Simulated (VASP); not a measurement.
# TiSe₂: relaxation of the cell, by dispersion

TiSe₂, P-3m1 (no. 164), 3 atoms in the cell.

| Dispersion | Volume (A^3) | Pressure left (GPa) | Ionic steps | SCF steps in all | Time (s) |
|---|---|---|---|---|---|
| none | 72.738 | 0.02 | 20 | 192 | 156 |
| TS | 62.794 | 0.00 | 14 | 123 | 107 |
| TS by libMBD | 62.799 | -0.03 | 9 | 89 | 86 |
| TS by libMBD, surface set | 62.799 | -0.03 | 9 | 89 | 94 |

Limits: row 1: the layers (or molecules) are held by dispersion, which PBE lacks or has only in part, so their distance isn't the crystal's.

## Input of the first row

INCAR:
```
SYSTEM = TiSe2
ALGO = Normal
EDIFF = 1E-7
EDIFFG = -0.01
ENCUT = 600
IBRION = 2
ISIF = 3
ISMEAR = 0
LASPH = .True.
LCHARG = .False.
LREAL = .False.
LWAVE = .False.
NELM = 100
NSW = 50
PREC = Accurate
SIGMA = 0.02
```

KPOINTS:
```
k-points
0
Gamma
  6 6 3
```

POSCAR:
```
TiSe2
1.0
    3.5360000000      0.0000000000      0.0000000000
   -1.7680000000      3.0622658278      0.0000000000
    0.0000000000      0.0000000000      6.0040000000
Se Ti
2 1
Direct
    0.6666666667      0.3333333333      0.7448000000
    0.3333333333      0.6666666667      0.2552000000
    0.0000000000      0.0000000000      0.0000000000
```

Commands:
```
cat potpaw_PBE.64/Se/POTCAR potpaw_PBE.64/Ti_sv/POTCAR > POTCAR
mpirun -np 1 vasp_std > vasp.out
```

Changes of the last row against the first:
```
+ IVDW = 14
+ LIBMBD_METHOD = ts
+ LIBMBD_VDW_PARAMS_KIND = tssurf
```

VASP 6.6.1 took 156 s on 1 core (Intel Xeon 6975P-C (Granite Rapids)), a shared host.
